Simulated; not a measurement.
The system is VIr.

```
Ir V
1.0
     2.76974    0.00000    0.00000
     0.00000    2.76974    0.00000
     0.00000    0.00000    3.65100
Ir V
1 1
Direct
  0.00000 0.00000 0.00000
  0.50000 0.50000 0.50000
```

```yaml
Program: an electronic-structure code
Task: single point
Functional: PBE
Potentials_or_basis: built-in PAW
Cutoff: "420 eV (not typed: the program's choice for these potentials)"
k_mesh: 10 × 10 × 7
Occupations: fermi-dirac, width 0.05 eV
Spin: collinear spin, ferromagnetic start
Starting_moments: "[0.6, 2.0] μB"
```

On this cell: pressure -2.1 GPa; largest force under 0.003 eV/Å; net moment 0.00 μB per cell; band gap on the k mesh none (metal or under the smearing width).

The same run follows on a disturbed copy (atoms moved at random, drawn with an rms of 0.05 Å):

```xyz
2
Lattice="2.7697 0.0000 0.0000 0.0000 2.7697 0.0000 0.0000 0.0000 3.6510" Properties=species:S:1:pos:R:3 pbc="T T T"
Ir   -0.0484    0.0099   -0.0033
V     1.4103    1.3786    1.7706
```

Task: What changes?

Result: The energy (extrapolated to zero smearing) moves by +10.6 meV/atom; pressure -1.4 GPa; largest force 0.496 eV/Å; net moment 0.00 μB per cell; band gap on the k mesh none (metal or under the smearing width).

Forces in eV/Å, atoms in the order of the input:
```
Ir   0.290 -0.065 -0.397
V   -0.290  0.065  0.397
```

Stress tensor (GPa, compression positive):
```
-2.11 -0.01 -0.76
-0.01 -1.98  0.17
-0.76  0.17 -0.17
```

Caveats: the starting moments weren't kept.

Timing: of two timed runs behind this (PBE single point; inputs of 2 atoms), the shorter took 10 s of wall time and the longer 61 s, on 2 threads of Intel Xeon at 2.7 GHz. Launch command: `dft run input.yaml --threads 2 --pin off --max-ram 5120MiB --backend cpu --events-out ev --progress --plain --runs-dir out`. The hosts were shared, so the times are rough. The program was a development build.
